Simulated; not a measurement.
Input and command of a calculation (plane waves; scalar-relativistic PAW potentials unless the input names others):

```yaml
crystal:
  lattice:
    - [0.0, 2.5621405333, 2.5621405333]
    - [2.4044111611, 0.1577293722, 2.4044111611]
    - [2.4044111611, 2.4044111611, 0.1577293722]
  atoms:
    - { symbol: B, position: [0.0, 0.0, 0.0] }
    - { symbol: As, position: [0.75, 0.75, 0.75] }
basis:
  ecutwfc: "50 eV"
kpoints:
  mp_grid: { grid: [10, 10, 10] }
hamiltonian:
  xc: pbe
scf:
  occupations: { method: gaussian, width: 0.05 }
  max_iter: 50
output:
  forces: true
  eigenvalues: true
  stress: true
```

```bash
dft run input.yaml --threads 1 --pin off --max-ram 2560MiB --backend cpu --events-out ev --progress --plain --runs-dir out
```

Abridged log:
```
Pseudopotentials: kind: paw
Pseudopotential: B, paw, valence charge 3, recommended cutoff 420 eV (normal)
Pseudopotential: As, paw, valence charge 15, recommended cutoff 420 eV (normal)
Functional definition: PBE
Crystal: 2 atoms, lattice volume = 27.681 Å³
Basis set: ecut = 50 eV, 17 PW (Γ), exchange–correlation on 18×16×16 points (8 copies of the dense FFT grid, shifted against one another)
Bands: 13, of which v1, the nominal top of the filled ones, is band 9 counted from 1 (8 counted from 0)
Symmetry: 4 space group operations
Space group: Imm2 (ITA 44), of the structure as read, at distance tolerance 3.0e-5 Å
k-points: 171 of 1000 (time reversal used)
Initial density: superposition of atomic densities (neutral atoms: chi_scale 0, normalization atom), corrected by the library's trained network
Initial wavefunctions: pseudopotential atomic-orbital guess
Functional: x = pbe(κ = 0.804, μ = 0.21951497), c = pbe(β = 0.06672455)
SCF iter   1: F=—  HF=-4619.591869 eV  |F-HF|=—  |Δ(HF+E_count)|=         —  Δρ=1.73e0  dr2=6.11e2  ethr=1.77e-3  ⟨swp⟩=1.0  Hψ=3797  notcnv=0
SCF iter   2: F=—  HF=-4179.747802 eV  |F-HF|=—  |Δ(HF+E_count)|=    4.40e2  Δρ=1.02e0  dr2=2.09e2  ethr=1.77e-3  ⟨swp⟩=2.5  Hψ=6229  notcnv=0
SCF iter   3: F=—  HF=-3971.975724 eV  |F-HF|=—  |Δ(HF+E_count)|=    2.08e2  Δρ=1.57e-1  dr2=8.80e0  ethr=1.77e-3  ⟨swp⟩=2.5  Hψ=5444  notcnv=0  defer=1
SCF iter   4: F=—  HF=-3965.413602 eV  |F-HF|=—  |Δ(HF+E_count)|=    6.56e0  Δρ=2.20e-2  dr2=1.60e-1  ethr=1.77e-3  ⟨swp⟩=1.9  Hψ=4822  notcnv=0  defer=2
SCF iter   5: F=—  HF=-3965.255426 eV  |F-HF|=—  |Δ(HF+E_count)|=   1.58e-1  Δρ=5.69e-3  dr2=1.29e-2  ethr=8.89e-4  ⟨swp⟩=1.1  Hψ=3543  notcnv=0  defer=2
SCF iter   6: F=—  HF=-3965.244759 eV  |F-HF|=—  |Δ(HF+E_count)|=   1.07e-2  Δρ=1.77e-3  dr2=1.32e-3  ethr=7.14e-5  ⟨swp⟩=1.0  Hψ=2294  notcnv=0  defer=3
SCF iter   7: F=—  HF=-3965.243603 eV  |F-HF|=—  |Δ(HF+E_count)|=   1.16e-3  Δρ=2.10e-5  dr2=1.61e-7  ethr=7.36e-6  ⟨swp⟩=1.0  Hψ=2222  notcnv=0  defer=3
SCF iter   8: F=—  HF=-3965.213100 eV  |F-HF|=—  |Δ(HF+E_count)|=   3.05e-2  Δρ=1.64e-4  dr2=1.07e-5  ethr=5.56e-10  ⟨swp⟩=5.7  Hψ=10621  notcnv=0
SCF iter   9: F=—  HF=-3965.213100 eV  |F-HF|=—  |Δ(HF+E_count)|=   9.02e-8  Δρ=1.66e-4  dr2=1.09e-5  ethr=8.96e-10  ⟨swp⟩=1.0  Hψ=2214  notcnv=0
SCF iter  10: F=—  HF=-3965.213109 eV  |F-HF|=—  |Δ(HF+E_count)|=   8.32e-6  Δρ=2.74e-4  dr2=2.98e-5  ethr=8.96e-10  ⟨swp⟩=2.0  Hψ=3621  notcnv=0  recentre
SCF iter  11: F=—  HF=-3965.213096 eV  |F-HF|=—  |Δ(HF+E_count)|=   1.27e-5  Δρ=5.15e-5  dr2=1.04e-6  ethr=8.96e-10  ⟨swp⟩=2.1  Hψ=3752  notcnv=0
SCF iter  12: F=-3965.213095 eV  HF=-3965.213095 eV  |F-HF|=6.40e-10  |Δ(HF+E_count)|=   4.54e-7  Δρ=1.82e-6  dr2=1.23e-9  ethr=5.56e-10  ⟨swp⟩=2.0  Hψ=7126  notcnv=0
SCF 1 converged in 12 iterations: F = -3965.213095 eV  dr2 = 1.23e-9
SCF converged after 12 iterations
Free energy (F): -3965.213095 eV
Harris-Foulkes:  -3965.213095 eV  (|F-HF|=6.40e-10)
Internal energy: -3965.212003 eV  (E = F + TS)
E sigma→0 (E₀):  -3965.212549 eV
Entropy (-TS):   -0.001093 eV (-0.546 meV/atom)
Fermi energy:    10.998381 eV
--- Forces (eV/Å), atoms counted from 1 ---
  atom   1  B     -2.19488646     0.00000000     0.00000000
  atom   2  As     2.20758612     0.00000000     0.00000000
--- Stress (GPa, compression-positive) ---
     -609.361760       0.000000       0.000000
        0.000000    -604.428288      -5.778754
        0.000000      -5.778754    -604.428288
  P = ⅓ Tr σ = -606.0728 GPa (-6060.728 kbar)
```

Q: What is wrong with this input?

A: The fault is a cutoff far too low (basis.ecutwfc: 420 → "50 eV", the first being the value of the sound run). Setting it back cures it. The log, from which this was withheld above, says: «Warning: basis.ecutwfc = 50 eV is below the records' recommended 420 eV, and the density's cutoff is lower with it unless basis.ecutrho_ratio is high enough to keep the records' density cutoff: compare with a run at a higher cutoff» The run converged all the same, with an energy at zero smearing 523.3 eV/atom above the reference's, pressure -606.07 GPa, largest force 2.208 eV/Å, no gap on the mesh, so convergence alone doesn't show that an input is right. A reference run from the same start on usual settings converged with pressure 3.26 GPa, largest force 0.893 eV/Å, gap on the mesh 0.21 eV.

It took 0.88 s on 1 thread of Intel(R) Xeon(R) 6975P-C (Granite Rapids), with other jobs on the host, peak memory 0.32 GiB.